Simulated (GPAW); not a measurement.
# MnS (F-43m) in GPAW: convergence with k mesh

Aim: find how far k mesh must go before the results for MnS settle, at r2SCAN. This setting moves, with any that are tied to it; all else stays.

Program: GPAW 26.7.0. These are calculated values, not measurements. Logs are shortened: lines on timing, memory, paths and dates and some standing lists are left out, and cuts for length are marked. The log counts tension as positive stress, the text compression.

### 1 Starting point

Symmetry: F-43m, No. 216, cubic system. The conventional cell has a = 4.947 Å, b = 4.947 Å, c = 4.947 Å, α = 90.00°, β = 90.00°, γ = 90.00°. Mn (site symmetry -43m) has 4 S at 2.14 Å as nearest neighbours. Around S (site symmetry -43m) lie 4 Mn at 2.14 Å.

The cell is a database's computed one.

### 2 With k mesh 2 × 2 × 2

Contents of run.py:

```python
from ase.dft.bandgap import bandgap
from ase.io import read, write
from ase.units import GPa
from gpaw import GPAW, PW

atoms = read('POSCAR')
atoms.set_initial_magnetic_moments([4.0, 0.0])

calc = GPAW(mode=PW(600),
            xc='MGGA_X_R2SCAN+MGGA_C_R2SCAN',
            kpts={'size': (2, 2, 2), 'gamma': True},
            occupations={'name': 'fermi-dirac', 'width': 0.05},
            nbands=21,
            convergence={'density': 1e-05, 'energy': 1e-05},
            maxiter=100,
            txt='gpaw.txt')
atoms.calc = calc
energy = atoms.get_potential_energy()
forces = atoms.get_forces()
stress = atoms.get_stress()
calc.write('gs.gpw')
write('result.traj', atoms)
print(f'Energy: {energy:.6f} eV')
print('Forces (eV/A):')
print(forces.round(4))
print('Stress (GPa):', (stress / GPa).round(3))
print('Moments:', calc.get_magnetic_moments().round(3))
print('Fermi level:', round(calc.get_fermi_level(), 4), 'eV')
print(f'Gap: {bandgap(calc)[0]:.4f} eV, direct: {bandgap(calc, direct=True)[0]:.4f} eV')
```

Contents of POSCAR:

```
MnS
1.0
    0.0000000000      2.4734634191      2.4734634191
    2.4734634191      0.0000000000      2.4734634191
    2.4734634191      2.4734634191      0.0000000000
Mn S
1 1
Direct
    0.0000000000      0.0000000000      0.0000000000
    0.7500000000      0.7500000000      0.7500000000
```

Potentials or basis: GPAW PAW data sets (gpaw-data 1.2.1), pw.

Launch:

```console
$ OMP_NUM_THREADS=1 python run.py
```

Wall time 15 s (1 thread of Arm Neoverse V1, shared host); peak memory 0.24 GiB.

What came out:

```
Free energy            : -22.9958 eV
Pressure               : 42.5 GPa
Band gap on the k mesh : none (metal or under the smearing width)
Net moment             : 4.25 μB per cell
Site moments           : Mn +3.73; S +0.14 μB
```

### 3 With k mesh 3 × 3 × 3

run.py, as its differences from that of step 2:

```diff
@@ -10,3 +10,3 @@
             xc='MGGA_X_R2SCAN+MGGA_C_R2SCAN',
-            kpts={'size': (2, 2, 2), 'gamma': True},
+            kpts={'size': (3, 3, 3), 'gamma': True},
             occupations={'name': 'fermi-dirac', 'width': 0.05},
```

POSCAR is that of step 2.

Potentials or basis: GPAW PAW data sets (gpaw-data 1.2.1), pw.

Launch:

```console
$ OMP_NUM_THREADS=1 python run.py
```

Wall time 16 s (1 thread of Arm Neoverse V1, shared host); peak memory 0.24 GiB.

Results:

- Free energy: -23.4093 eV
- Pressure: 32.0 GPa
- Band gap on the k mesh: none (metal or under the smearing width)
- Net moment: 3.59 μB per cell
- Site moments: Mn +3.33; S -0.00 μB

### 4 With k mesh 4 × 4 × 4

run.py, as its differences from that of step 3:

```diff
@@ -10,3 +10,3 @@
             xc='MGGA_X_R2SCAN+MGGA_C_R2SCAN',
-            kpts={'size': (3, 3, 3), 'gamma': True},
+            kpts={'size': (4, 4, 4), 'gamma': True},
             occupations={'name': 'fermi-dirac', 'width': 0.05},
```

POSCAR is that of step 3.

Launch:

```console
$ OMP_NUM_THREADS=1 python run.py
```

Run time: 30 s. Hardware: 1 thread of Arm Neoverse V1, shared host; peak memory 0.25 GiB.

Results:

```yaml
Free_energy: -23.2656 eV
Pressure: 33.3 GPa
Band_gap_on_the_k_mesh: none (metal or under the smearing width)
Net_moment: 3.65 μB per cell
Site_moments: Mn +3.37; S +0.01 μB
```

### 5 With k mesh 5 × 5 × 5

run.py, as its differences from that of step 4:

```diff
@@ -10,3 +10,3 @@
             xc='MGGA_X_R2SCAN+MGGA_C_R2SCAN',
-            kpts={'size': (4, 4, 4), 'gamma': True},
+            kpts={'size': (5, 5, 5), 'gamma': True},
             occupations={'name': 'fermi-dirac', 'width': 0.05},
```

POSCAR is that of step 4.

Launch:

```console
$ OMP_NUM_THREADS=1 python run.py
```

Run time: 46 s. Hardware: 1 thread of Arm Neoverse V1, shared host; peak memory 0.25 GiB.

It converged, with:

* Free energy: -23.2281 eV
* Pressure: 30.8 GPa
* Band gap on the k mesh: none (metal or under the smearing width)
* Net moment: 3.47 μB per cell
* Site moments: Mn +3.23; S +0.00 μB

### 6 With k mesh 6 × 6 × 6

run.py, as its differences from that of step 5:

```diff
@@ -10,3 +10,3 @@
             xc='MGGA_X_R2SCAN+MGGA_C_R2SCAN',
-            kpts={'size': (5, 5, 5), 'gamma': True},
+            kpts={'size': (6, 6, 6), 'gamma': True},
             occupations={'name': 'fermi-dirac', 'width': 0.05},
```

POSCAR is that of step 5.

Potentials or basis: GPAW PAW data sets (gpaw-data 1.2.1), pw.

Launch:

```console
$ OMP_NUM_THREADS=1 python run.py
```

It took 50 s on 1 thread of Arm Neoverse V1, shared host; peak memory 0.26 GiB.

The run converged. Its results:

```
Free energy            : -23.2408 eV
Pressure               : 34.1 GPa
Band gap on the k mesh : none (metal or under the smearing width)
Net moment             : 3.69 μB per cell
Site moments           : Mn +3.40; S +0.02 μB
```

### 7 With k mesh 7 × 7 × 7

run.py, as its differences from that of step 6:

```diff
@@ -10,3 +10,3 @@
             xc='MGGA_X_R2SCAN+MGGA_C_R2SCAN',
-            kpts={'size': (6, 6, 6), 'gamma': True},
+            kpts={'size': (7, 7, 7), 'gamma': True},
             occupations={'name': 'fermi-dirac', 'width': 0.05},
```

POSCAR is that of step 6.

Launch:

```console
$ OMP_NUM_THREADS=1 python run.py
```

It took 63 s on 1 thread of Arm Neoverse V1, shared host; peak memory 0.26 GiB.

The run converged. Its results:

```
Free energy            : -23.2345 eV
Pressure               : 33.8 GPa
Band gap on the k mesh : none (metal or under the smearing width)
Net moment             : 3.66 μB per cell
Site moments           : Mn +3.37; S +0.02 μB
```

### 8 With k mesh 8 × 8 × 8

run.py, as its differences from that of step 7:

```diff
@@ -10,3 +10,3 @@
             xc='MGGA_X_R2SCAN+MGGA_C_R2SCAN',
-            kpts={'size': (7, 7, 7), 'gamma': True},
+            kpts={'size': (8, 8, 8), 'gamma': True},
             occupations={'name': 'fermi-dirac', 'width': 0.05},
```

POSCAR is that of step 7.

Launch:

```console
$ OMP_NUM_THREADS=1 python run.py
```

Wall time 89 s (1 thread of Arm Neoverse V1, shared host); peak memory 0.27 GiB.

It converged, with:

```
Free energy            : -23.2365 eV
Pressure               : 34.4 GPa
Band gap on the k mesh : none (metal or under the smearing width)
Net moment             : 3.70 μB per cell
Site moments           : Mn +3.40; S +0.02 μB
```

### 9 With k mesh 10 × 10 × 10

run.py, as its differences from that of step 8:

```diff
@@ -10,3 +10,3 @@
             xc='MGGA_X_R2SCAN+MGGA_C_R2SCAN',
-            kpts={'size': (8, 8, 8), 'gamma': True},
+            kpts={'size': (10, 10, 10), 'gamma': True},
             occupations={'name': 'fermi-dirac', 'width': 0.05},
```

POSCAR is that of step 8.

Potentials or basis: GPAW PAW data sets (gpaw-data 1.2.1), pw.

Launch:

```console
$ OMP_NUM_THREADS=1 python run.py
```

Run time: 2.3 min. Hardware: 1 thread of Arm Neoverse V1, shared host; peak memory 0.28 GiB.

The run converged. Its results:

| Quantity | Value |
| --- | --- |
| Free energy | -23.2352 eV |
| Pressure | 34.1 GPa |
| Band gap on the k mesh | none (metal or under the smearing width) |
| Net moment | 3.68 μB per cell |
| Site moments | Mn +3.38; S +0.02 μB |

### 10 With k mesh 12 × 12 × 12

run.py, as its differences from that of step 9:

```diff
@@ -10,3 +10,3 @@
             xc='MGGA_X_R2SCAN+MGGA_C_R2SCAN',
-            kpts={'size': (10, 10, 10), 'gamma': True},
+            kpts={'size': (12, 12, 12), 'gamma': True},
             occupations={'name': 'fermi-dirac', 'width': 0.05},
```

POSCAR is that of step 9.

Potentials or basis: GPAW PAW data sets (gpaw-data 1.2.1), pw.

Launch:

```console
$ OMP_NUM_THREADS=1 python run.py
```

gpaw.txt:

```text
__  _  _
 | _ |_)|_||  |
 |__||  | ||/\| - 26.7.0

Input parameters:
  mode=PW(ecut=600.0),
  convergence={'density': 1e-05, 'energy': 1e-05},
  kpts=MonkhorstPack(size=(12, 12, 12), gamma=True),
  maxiter=100,
  nbands=21,
  occupations=Occupations(name='fermi-dirac', width=0.05),
  xc=XC(name='MGGA_X_R2SCAN+MGGA_C_R2SCAN')

Diagonalizing LCAO Hamiltonian
Converting LCAO to pw mode

                   S

       Mn

Atoms  # Å, Bohr magnetons
|   | symbol |        x |        y |        z |    initial magnetic moments |
|---|--------|----------|----------|----------|-----------------------------|
| 0 |     Mn | 0.000000 | 0.000000 | 0.000000 | ( 0.0000,  0.0000,  4.0000) |
| 1 |      S | 3.710195 | 3.710195 | 3.710195 | ( 0.0000,  0.0000,  0.0000) |

Unit cell  # Å
| periodic |        x |        y |        z |  lengths |    angles |
|----------|----------|----------|----------|----------|-----------|
|      yes | 0.000000 | 2.473463 | 2.473463 | 3.498006 | 60.000000 |
|      yes | 2.473463 | 0.000000 | 2.473463 | 3.498006 | 60.000000 |
|      yes | 2.473463 | 2.473463 | 0.000000 | 3.498006 | 60.000000 |

Number of symmetries: 24
Symmetry operations  # r_c * U_cc + t_c -> r_c
|    | kind |            matrix            |
|----|------|------------------------------|
|  0 |  E   |  1, 0, 0,  0, 1, 0,  0, 0, 1 |
|  1 |  σ   |  1, 0, 0,  0, 0, 1,  0, 1, 0 |
|  2 |  σ   |  1, 0,-1,  0, 1,-1,  0, 0,-1 |
|  3 |  C3  |  1, 0,-1,  0, 0,-1,  0, 1,-1 |
|  4 |  C3  |  1,-1, 0,  0,-1, 1,  0,-1, 0 |
|  5 |  σ   |  1,-1, 0,  0,-1, 0,  0,-1, 1 |
|  6 |  σ   |  0, 1, 0,  1, 0, 0,  0, 0, 1 |
|  7 |  C3  |  0, 1, 0,  0, 0, 1,  1, 0, 0 |
|  8 |  C2  |  0, 1,-1,  1, 0,-1,  0, 0,-1 |
|  9 |  S4  |  0, 1,-1,  0, 0,-1,  1, 0,-1 |
| 10 |  C3  |  0, 0, 1,  1, 0, 0,  0, 1, 0 |
| 11 |  σ   |  0, 0, 1,  0, 1, 0,  1, 0, 0 |
| 12 |  S4  |  0, 0,-1,  1, 0,-1,  0, 1,-1 |
| 13 |  C3  |  0, 0,-1,  0, 1,-1,  1, 0,-1 |
| 14 |  S4  |  0,-1, 1,  1,-1, 0,  0,-1, 0 |
| 15 |  C2  |  0,-1, 1,  0,-1, 0,  1,-1, 0 |
| 16 |  C3  |  0,-1, 0,  1,-1, 0,  0,-1, 1 |
| 17 |  S4  |  0,-1, 0,  0,-1, 1,  1,-1, 0 |
| 18 |  S4  | -1, 1, 0, -1, 0, 1, -1, 0, 0 |
| 19 |  C3  | -1, 1, 0, -1, 0, 0, -1, 0, 1 |
| 20 |  C3  | -1, 0, 1, -1, 1, 0, -1, 0, 0 |
| 21 |  S4  | -1, 0, 1, -1, 0, 0, -1, 1, 0 |
| 22 |  σ   | -1, 0, 0, -1, 1, 0, -1, 0, 1 |
| 23 |  C2  | -1, 0, 0, -1, 0, 1, -1, 1, 0 |

BZ-sampling:
  Number of BZ points: 1728
  Number of IBZ points: 72

  Monkhorst-Pack size: [12, 12, 12]
  Monkhorst-Pack shift: [0.041666666666666664, 0.041666666666666664, 0.041666666666666664]

K-points  # in reciprocal-cell coordinates
|     |                                coordinates |     weight |
|-----|--------------------------------------------|------------|
|   0 | ( -0.00000000,  -0.00000000,  -0.00000000) | 0.00057870 |
|   1 | (  0.08333333,   0.08333333,  -0.00000000) | 0.00347222 |
|   2 | (  0.08333333,   0.08333333,   0.08333333) | 0.00462963 |
|   3 | (  0.16666667,   0.08333333,   0.08333333) | 0.00694444 |
|   4 | (  0.16666667,   0.16666667,  -0.00000000) | 0.00347222 |
|   5 | (  0.16666667,   0.16666667,   0.08333333) | 0.01388889 |
|   6 | (  0.16666667,   0.16666667,   0.16666667) | 0.00462963 |
|   7 | (  0.25000000,   0.16666667,   0.08333333) | 0.01388889 |
|   8 | (  0.25000000,   0.16666667,   0.16666667) | 0.01388889 |
|   9 | (  0.25000000,   0.25000000,  -0.00000000) | 0.00347222 |
| ... |                                            |            |
|  71 | (  0.50000000,   0.50000000,   0.50000000) | 0.00231481 |

Plane wave coefficients: 1036
Cutoff: 600.0 eV

Spin-components: 2 (collinear spins)
Bands:           21
Projectors:      11
Spin-degeneracy: 1
Datatype:        complex128

Parallelization:
  kpt:    1
  domain: 1
  band:   1

Density:
  Valence electrons: 21.0
  Components: 2
  Grid points: [20 20 20]
  Charge: 0.0  # |e|

Potential:
  Grid points: [20 20 20]

species:
  Mn:
    name:    Manganese
    Z:       25.0
    valence: 15
    core:    10
    charge:  0.0  # [|e|]
    compensation charges:
      type: gauss
      rc: 0.38  # [Å]
      lmax: 2
    cutoffs:
      filter: 2.14  # [Å]
      core: 0.86  # [Å]
    projectors
    | kind |    occ | energy [eV] | rcut [Å] |
    |------|--------|-------------|----------|
    |   3s |  2.000 |     -85.859 |    1.275 |
    |   4s |  2.000 |      -5.106 |    1.275 |
    |   3p |  6.000 |     -54.597 |    1.281 |
    |   4p |  0.000 |      -1.371 |    1.281 |
    |   3d |  5.000 |      -6.771 |    1.138 |
    |    d |        |      20.441 |    1.138 |

    Using partial waves for Mn as LCAO basis

  S:
    name:    Sulfur
    Z:       16.0
    valence: 6
    core:    10
    charge:  0.0  # [|e|]
    compensation charges:
      type: gauss
      rc: 0.24  # [Å]
      lmax: 2
    cutoffs:
      filter: 1.77  # [Å]
      core: 1.66  # [Å]
    projectors
    | kind |    occ | energy [eV] | rcut [Å] |
    |------|--------|-------------|----------|
    |   3s |  2.000 |     -17.254 |    0.974 |
    |   3p |  4.000 |      -7.008 |    0.979 |
    |    s |        |       9.957 |    0.974 |
    |    p |        |      20.203 |    0.979 |
    |    d |        |       0.000 |    0.900 |

    Using partial waves for S as LCAO basis

Reference energy: -42371.707970  # eV

eigensolver:
  PPCG
  Converge bands: occupied
  niter=2

density mixing:
  MSR1-Mixer
  Pratt-step length: 0.05
  Maximum mixing coefficient: 0.75
  Old densities: 10
  SVD Regularization: 0.005
  Good broyden scale: 1.0
  Trust region scale: 1.0
  Backstep threshold: 4.0
  History deletion threshold: 6.0
  Fourier metric: weight=20.0, sigma=0.015

occupation numbers:
  Fermi-Dirac:
    width: 0.0500  # eV

poisson solver:
  ecut: 4800.0  # eV

xc functional:
  name: MGGA_X_R2SCAN+MGGA_C_R2SCAN with 2 nearest neighbor stencil

convergence criteria:
- Maximum integral of absolute [dens]ity change: 1e-05 electrons / valence electron
- Maximum [total energy] change in last 3 cyles: 1e-05 eV / valence electron
- Maximum integral of absolute [eigenst]ate change: 4e-08 eV^2 / valence electron
maximum number of iterations: 100

SCF iterations
|iter     | |      energy | eigst |  dens |  magmom |
|---------|-|-------------|-------|-------|---------|
|iter:   1| |  -27.161387 | +0.30 |       |  +4.0039|
|iter:   2| |  -23.239933 | -1.50 | -1.26 |  +3.9999|
|iter:   3| |-110545.668574 | +4.44 | -1.24 | -99.9803|
|iter:   4| |   -7.705664 | +3.63 | +1.33 |  +3.6091|
|iter:   5| |  -22.930447 | +1.14 | -0.72 |  +3.7741|
|iter:   6| |  -23.248460 | -0.81 | -1.53 |  +3.7328|
|iter:   7| |  -23.226831 | -2.62 | -1.76 |  +3.7558|
|iter:   8| |  -23.231167 | -3.19 | -2.04 |  +3.7166|
|iter:   9| |  -23.230510 | -4.45 | -2.37 |  +3.7169|
|iter:  10| |  -23.230729 | -4.42 | -2.64 |  +3.7028|
|iter:  11| |  -23.230722 | -5.13 | -3.01 |  +3.6900|
|iter:  12| |  -23.230691c| -5.87 | -3.50 |  +3.6822|
|iter:  13| |  -23.230690c| -5.99 | -3.61 |  +3.6811|
|iter:  14| |  -23.230694c| -7.04 | -3.95 |  +3.6816|
|iter:  15| |  -23.230696c| -7.56c| -4.35 |  +3.6821|
|iter:  16| |  -23.230697c| -8.26c| -5.26c|  +3.6821|

Converged in 16 steps
Energy contributions relative to reference atoms: (reference = -42371.707970)

Energy contributions:
  Kinetic:          36.121572
  Coulomb:         -29.388965
  Zero:              0.032082
  External:          0.000000
  Xc:              -29.989662
  Entropy:          -0.011449
  Spinorbit:         0.000000
  ----------------------------
  Free energy:     -23.236421
  Extrapolated:    -23.230697

dipole moment: (-7.669378, -7.669378, -7.669378)  # |e|*Ang

Total magnetic moment: (0.000000, 0.000000, 3.682120)

Local magnetic moments
|        x |        y |        z |
|----------|----------|----------|
| 0.000000 | 0.000000 | 3.386117 |  # Mn   0
| 0.000000 | 0.000000 | 0.018508 |  # S    1

Fermi level: 8.629
Eigenvalues  # (at kpt = [-0.000, -0.000, -0.000])
| band index |      eig [eV] | occ [0-1] |      eig [eV] | occ [0-1] |
|------------|---------------|-----------|---------------|-----------|
|          0 |       -76.266 |     1.000 |       -71.485 |     1.000 |
|          1 |       -43.831 |     1.000 |       -39.108 |     1.000 |
|          2 |       -43.831 |     1.000 |       -39.108 |     1.000 |
|          3 |       -43.831 |     1.000 |       -39.108 |     1.000 |
|          4 |        -8.165 |     1.000 |        -7.894 |     1.000 |
|          5 |         2.114 |     1.000 |         3.570 |     1.000 |
[... 9 lines left out ...]
|         15 |        15.596 |     0.000 |        16.775 |     0.000 |
|         16 |        15.596 |     0.000 |        16.775 |     0.000 |
|        ... |               |           |               |           |
|         20 |        24.446 |     0.000 |        25.366 |     0.000 |

No gap
No difference between direct/indirect transitions

Forces  # eV/Ang
|        x |       y |        z |
|----------|---------|----------|
| -0.00000 | 0.00000 |  0.00000 |  # Mn   0
|  0.00000 | 0.00000 | -0.00000 |  # S    1

Stress tensor  # eV/Ang^3
|         x |         y |         z |
|-----------|-----------|-----------|
| -0.212814 |  0.000000 |  0.000000 |
|  0.000000 | -0.212814 |  0.000000 |
|  0.000000 |  0.000000 | -0.212814 |

# Writing to gs.gpw (mode='')
```

It took 3.5 min on 1 thread of Arm Neoverse V1, shared host; peak memory 0.31 GiB.

Results:

* Free energy: -23.2364 eV
* Pressure: 34.1 GPa
* Band gap on the k mesh: none (metal or under the smearing width)
* Net moment: 3.68 μB per cell
* Site moments: Mn +3.39; S +0.02 μB

### 11 Result

```tsv
k mesh	energy less the tightest run, at zero smearing (meV/atom)	pressure (GPa)	largest site moment (μB)	SCF cycles	CPU time (s)	peak memory (GiB)
2 × 2 × 2	117.49	42.47	3.73	16	15	0.24
3 × 3 × 3	-87.52	31.96	3.33	15	16	0.24
4 × 4 × 4	-14.40	33.32	3.37	17	30	0.25
5 × 5 × 5	5.50	30.79	3.23	22	46	0.25
6 × 6 × 6	-2.48	34.11	3.40	16	50	0.26
7 × 7 × 7	1.26	33.76	3.37	16	63	0.26
8 × 8 × 8	-0.36	34.37	3.40	16	89	0.27
10 × 10 × 10	0.97	34.06	3.38	16	140	0.28
12 × 12 × 12	0.00	34.10	3.39	16	210	0.31
```

Against the tightest run, the energy stays within 1 meV/atom from 8 × 8 × 8 on; the pressure stays within 0.1 GPa from 10 × 10 × 10 on; the largest site moment stays within 0.02 μB from 6 × 6 × 6 on. Meshes of other sizes hit other points, so gaps and Fermi surfaces needn't settle smoothly. The tightest run that finished is the yardstick and may itself not be fully converged.

Caveats: the pressure on the cell as given is tens of GPa; the PAW data sets were made with another functional, which shifts forces and pressure a little; a cell with one magnetic atom can't hold antiferromagnetic order, which such compounds often take; semilocal functionals often make such compounds metallic where correlation or magnetic order opens a gap, which also shifts bond lengths.
